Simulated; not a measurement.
# Trial inputs on BaAlSiH

The reference input for the program (plane-wave DFT with PAW):

```yaml
crystal:
  lattice:
    - [4.3342275204, 0.0, 0.0]
    - [-2.1671137602, 3.7535511384, 0.0]
    - [0.0, 0.0, 5.262552]
  atoms:
    - { symbol: Ba, position: [0.0, 0.0, 0.000436] }
    - { symbol: Al, position: [0.66666667, 0.33333333, 0.465248] }
    - { symbol: Si, position: [0.33333333, 0.66666667, 0.542307] }
    - { symbol: H, position: [0.66666667, 0.33333333, 0.13491] }
basis:
  ecutwfc: 420
kpoints:
  mp_grid: { grid: [6, 6, 4] }
hamiltonian:
  xc: pbe
scf:
  occupations: { method: gaussian, width: 0.1 }
output:
  forces: true
  stress: true
  eigenvalues: true
```

Command:

```bash
dft run input.yaml --threads 1 --pin off --max-ram 1331MiB --backend cpu --events-out ev --progress --plain --runs-dir out
```

The run converges in 6 SCF iterations on 24 irreducible k-points: pressure -0.41 GPa, largest force 0.056 eV/Å, gap on the sampled k-points 0.79 eV.

The inputs are trials, many of them unsound on purpose. Their numbers show the effect of the settings and aren't properties of the material. Each trial's input is given as a difference from the reference's; energies are extrapolated to zero smearing where there is one, and pressure is positive in compression. Charged cells sit in a uniform background, and their pressures hang on that convention.

Trial 1:

```diff
 crystal:
   atoms:
-    - { symbol: Si, position: [0.33333333, 0.66666667, 0.542307] }
+    - { symbol: Si, position: [0.3333333333, 0.6666666667, 0.542307], spin: 3.0 }
+total_charge: 0.25
 kpoints:
-  mp_grid: { grid: [6, 6, 4] }
+  mp_grid: { grid: [3, 3, 1] }
 hamiltonian:
-  xc: pbe
+  xc: lda
 scf:
+  lower_state_search: "off"
 output:
+  populations: true
+magnetization:
+  spin_polarized: true
```

The run converges in 17 SCF iterations on 3 irreducible k-points: pressure -2.14 GPa (with the neutralising background of the charged cell), largest force 0.070 eV/Å, no gap, cell moment 0.00 μB. It warns that the starting moments were lost.

Trial 2:

```diff
 crystal:
   lattice:
-    - [4.3342275204, 0.0, 0.0]
-    - [-2.1671137602, 3.7535511384, 0.0]
-    - [0.0, 0.0, 5.262552]
+    - [4.4052930613, 0.0, 0.0]
+    - [-2.2026465307, 3.8150957022, 0.0]
+    - [0.0, 0.0, 5.3488386803]
+total_charge: 0.1
 basis:
-  ecutwfc: 420
+  ecutwfc: 30
 scf:
-  occupations: { method: gaussian, width: 0.1 }
+  occupations: { method: tetrahedron }
+  max_iter: 300
+relax:
+  adjacent_minimum: "off"
+  constraints: [{ sites: [0, 1, 2, 3] }]
```

The program refuses the input:

```text
Error: invalid value for `relax.constraints`: every degree of freedom is frozen — there is nothing to relax (a `cell:` block would make this a fixed-fractional-coordinate cell relaxation)
```

Next try, with these keys changed back:

```diff
-relax:
-  adjacent_minimum: "off"
-  constraints: [{ sites: [0, 1, 2, 3] }]
```

The run converges in 12 SCF iterations on 24 irreducible k-points: pressure -136 GPa (with the neutralising background of the charged cell) (unreliable at so low a cutoff), largest force 3.100 eV/Å (unreliable too), no gap. It warns that the printed bands weren't solved further after the SCF; that the cutoff lies under the recommended one, 420 eV for these potentials; that the forces don't sum to zero; that forces and stress under tetrahedra may miss the energy's slope.

Trial 3 (volume scaled):

```diff
 crystal:
   lattice:
-    - [4.3342275204, 0.0, 0.0]
-    - [-2.1671137602, 3.7535511384, 0.0]
-    - [0.0, 0.0, 5.262552]
+    - [4.0302351673, 0.0, 0.0]
+    - [-2.0151175837, 3.4902860381, 0.0]
+    - [0.0, 0.0, 4.893449188]
```

The run converges in 6 SCF iterations on 24 irreducible k-points: energy 183 meV per atom above the reference, pressure 17.36 GPa, largest force 0.720 eV/Å, gap on the sampled k-points 0.86 eV.

Trial 4:

```diff
 crystal:
+  symmetry: { time_reversal: false }
 kpoints:
-  mp_grid: { grid: [6, 6, 4] }
+  mp_grid: { grid: [3, 3, 2] }
 hamiltonian:
-  xc: pbe
+  xc: pbesol
 output:
-  forces: true
-  stress: true
+  forces: false
+  stress: false
```

The program refuses the input:

```text
Error: inconsistent input (crystal.symmetry.time_reversal, crystal.symmetry.detect): time_reversal: false is refused where crystal.symmetry.detect is not typed false — with detection left on, false cannot take time reversal from the run: detection, or the section that takes its place, decides whether it is kept …
```

Next try, with these keys changed back:

```diff
 crystal:
-  symmetry: { time_reversal: false }
```

The run converges in 6 SCF iterations on 6 irreducible k-points: gap on the sampled k-points 1.11 eV.

Trial 5:

```diff
 basis:
+  xc_grid: 3
 kpoints:
-  mp_grid: { grid: [6, 6, 4] }
+  mp_grid: { grid: [3, 3, 2], shift: [0, 0, 0.5] }
 scf:
+  mixing: { beta: 0.072, ndim: 12, preconditioner: local_kerker }
+  convergence: { dr2_threshold: "1e-12 eV" }
+  max_iter: 79
```

The run converges in 11 SCF iterations on 4 irreducible k-points: energy 50.3 meV per atom above the reference, pressure -0.41 GPa, largest force 0.095 eV/Å, gap on the sampled k-points 1.21 eV.

Trial 6:

```diff
+total_charge: -2
 basis:
-  ecutwfc: 420
+  ecutwfc: 500
 kpoints:
-  mp_grid: { grid: [6, 6, 4] }
+  mp_grid: { grid: [3, 3, 2] }
 hamiltonian:
-  xc: pbe
+  xc: r2scan
 scf:
-  occupations: { method: gaussian, width: 0.1 }
+  occupations: { method: methfessel_paxton, width: 0.19 }
+  mixing: { algorithm: anderson, ndim: 2, preconditioner: kerker_dos }
+  initial_density: { chi_scale: 0, normalization: atom }
+  max_iter: 94
```

The run converges in 10 SCF iterations on 6 irreducible k-points: pressure -16.60 GPa (with the neutralising background of the charged cell), largest force 0.989 eV/Å, no gap.

Trial 7:

```diff
 basis:
-  ecutwfc: 420
+  ecutwfc: "12 Ha"
 scf:
-  occupations: { method: gaussian, width: 0.1 }
+  occupations: { method: fermi_dirac, width: 0.39 }
```

The run converges in 7 SCF iterations on 24 irreducible k-points: energy 31.0 meV per atom above the reference, pressure -0.10 GPa, largest force 0.092 eV/Å. It warns that the cutoff lies under the recommended one, 420 eV for these potentials.

Trial 8:

```diff
 basis:
-  ecutwfc: 420
+  ecutwfc: 260
```

The run converges in 6 SCF iterations on 24 irreducible k-points: energy 59.0 meV per atom above the reference, pressure -0.23 GPa, largest force 0.102 eV/Å, gap on the sampled k-points 0.79 eV. It warns that the cutoff lies under the recommended one, 420 eV for these potentials.

Wall time of the runs with 4 atoms in the input, where recorded: PBEsol single point, 4.2 s; PBE single point (6 runs), 1.9 to 6.9 s each; LDA single point, 6.8 s; r2SCAN single point, 11 s. They ran on one thread (processor not recorded). This isn't a like-for-like benchmark. The program was a development build.
